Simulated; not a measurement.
K2PdCl4 (started from an entry of an open crystallographic database), relaxed with r2SCAN. It is tetragonal, P4/mmm (No. 123); conventional cell a = 7.074 Å, c = 4.090 Å, 29.24 Å³ an atom. Around K lie 8 Cl at 3.24 Å; around Pd lie 4 Cl at 2.32 Å; around Cl lie 1 Pd at 2.32 Å and 4 K at 3.24 Å.

```xyz
7
Lattice="7.0740 0.0000 0.0000 0.0000 7.0740 0.0000 0.0000 0.0000 4.0902" Properties=species:S:1:pos:R:3 pbc="T T T"
K     0.0000    3.5370    2.0451
K     3.5370    0.0000    2.0451
Pd    0.0000    0.0000    0.0000
Cl    1.6394    1.6394    0.0000
Cl    5.4346    1.6394    0.0000
Cl    5.4346    5.4346    0.0000
Cl    1.6394    5.4346    0.0000
```

4 runs of a PAW code on this cell differ in the functional (and in the settings that go with it). Levels are in eV from each run's valence top; v1 is the last filled band, c1 the first empty one.

Run A, mean stress 0.0 GPa (compression positive):
```tsv
point	v4	v3	v2	v1	c1	c2
Γ	-0.87	-0.83	-0.12	-0.12	2.43	4.80
X	-0.84	-0.59	-0.14	-0.07	2.16	5.91
M	-0.81	-0.31	-0.08	-0.08	1.72	6.57
Z	-0.65	-0.34	-0.34	-0.07	2.46	4.96
R	-0.52	-0.43	-0.33	-0.02	2.22	5.42
A	-0.40	-0.40	-0.38	0.00	1.85	5.71
```

Run B, mean stress +0.3 GPa (compression positive):
```tsv
point	v4	v3	v2	v1	c1	c2
Γ	-0.86	-0.61	-0.07	-0.07	3.93	5.89
X	-0.87	-0.58	-0.09	0.00	3.64	7.08
M	-0.83	-0.26	-0.02	-0.02	3.15	7.84
Z	-0.50	-0.34	-0.34	-0.10	3.97	6.13
R	-0.51	-0.45	-0.33	-0.03	3.70	6.60
A	-0.43	-0.43	-0.35	0.00	3.30	6.90
```

Run C, mean stress +1.0 GPa (compression positive):
```tsv
point	v4	v3	v2	v1	c1	c2
Γ	-0.87	-0.78	-0.12	-0.12	2.15	4.24
X	-0.84	-0.55	-0.14	-0.06	1.88	5.37
M	-0.81	-0.26	-0.08	-0.08	1.44	6.08
Z	-0.60	-0.33	-0.33	-0.07	2.19	4.56
R	-0.48	-0.42	-0.32	-0.02	1.94	5.02
A	-0.40	-0.40	-0.33	0.00	1.57	5.32
```

Run D, mean stress +0.2 GPa (compression positive):
```tsv
point	v4	v3	v2	v1	c1	c2
Γ	-0.88	-0.60	-0.07	-0.07	4.71	6.64
X	-0.87	-0.59	-0.09	0.00	4.41	7.84
M	-0.86	-0.26	-0.02	-0.02	3.92	8.60
Z	-0.49	-0.35	-0.35	-0.11	4.75	6.87
R	-0.52	-0.46	-0.33	-0.04	4.48	7.35
A	-0.44	-0.44	-0.35	-0.01	4.07	7.64
```

**Question.** Match the runs to PBE, r2SCAN, HSE06, PBE0.

**Answer.** A is r2SCAN, B is HSE06, C is PBE, D is PBE0. In order of the gap: PBE 1.44, r2SCAN 1.72, HSE06 3.15, PBE0 3.92 eV.

Calculated for a static, non-magnetic cell.

The runs are scalar-relativistic, without spin-orbit coupling.

The program warns that its thresholds are loose for a hybrid's stress.

The meshes of the hybrids are coarse, so their gaps aren't converged to the digits shown.

Wall times with 7 atoms in the input: PBE band structure, 11 s on 2 threads; r2SCAN single point, 11 s on 2 threads; PBE relaxation, 19 s on 2 threads; HSE06 single point, 30 s on one NVIDIA H100 GPU, with 2 threads; r2SCAN relaxation, 44 s on 2 threads; PBE0 single point, 91 s on one NVIDIA H100 GPU, with 2 threads. They ran on 2 threads of AMD EPYC 7R13 (Zen 3), plus one NVIDIA H100 GPU for 2 of the runs. Each time covers all that its run computed. The hosts were shared with other jobs. The program was a development build.
